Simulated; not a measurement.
# K2TiCl6: do the settings matter for the field gradients?

Cell: a COD entry, whose atoms a relaxation with PBE at fixed cell left in place.

Space group Fm-3m (No. 225); a = 9.7920 Å.

```csv
site,Wyckoff,site symmetry,x,y,z
K,8c,-43m,0.2500,0.2500,0.2500
Ti,4a,m-3m,0.0000,0.0000,0.0000
Cl,24e,4m.m,0.2400,0.5000,0.5000
```

One atom of each set is listed; the run and its k-mesh use a cell of 9 atoms with edges of 6.92, 6.92, 6.92 Å.

Reference run. The numbers come from a DFT calculation (PBE, plane waves and PAW, scalar-relativistic, 420 eV cutoff, Γ-centred 5×5×5 k-points, Fermi–Dirac smearing 0.02 eV).

Q: The input is changed as follows: `total_charge`: not typed → -1. What happens to V_zz (10²¹ V/m²) and η?

A: 

```
site  V_zz reference  η reference  V_zz changed  η changed
  Cl            7.11         0.00          4.06       0.00
```

The largest change of V_zz is on Cl, from 7.11 to 4.06. In per cent, |V_zz| changes by -43 on Cl (all sites that start above 2). Sites without a gradient aren't listed. The changed cell holds a charge of -1 on a uniform background, so it isn't the neutral crystal. It has an odd number of electrons and no spin polarisation, so the extra carrier is shared by both spins and spread out, where a real one carries spin and can localise. At these positions, which the reference run relaxed to, the changed run has forces up to 0.6 eV/Å, so its atoms aren't at their own equilibrium. The gap no longer holds the Fermi energy in the changed run, so its gradients also hang on the k-mesh and the smearing.

Of two timed runs behind this (inputs of 9 atoms), the shorter needed 9.5 s of wall time and the longer 11 s, on one thread of Arm Neoverse V2. Launch command: `dft run input.yaml --threads 1 --pin off --max-ram 2560MiB --backend cpu --events-out ev --progress --plain --runs-dir out`. The hosts were shared with other jobs. The program was a development build.
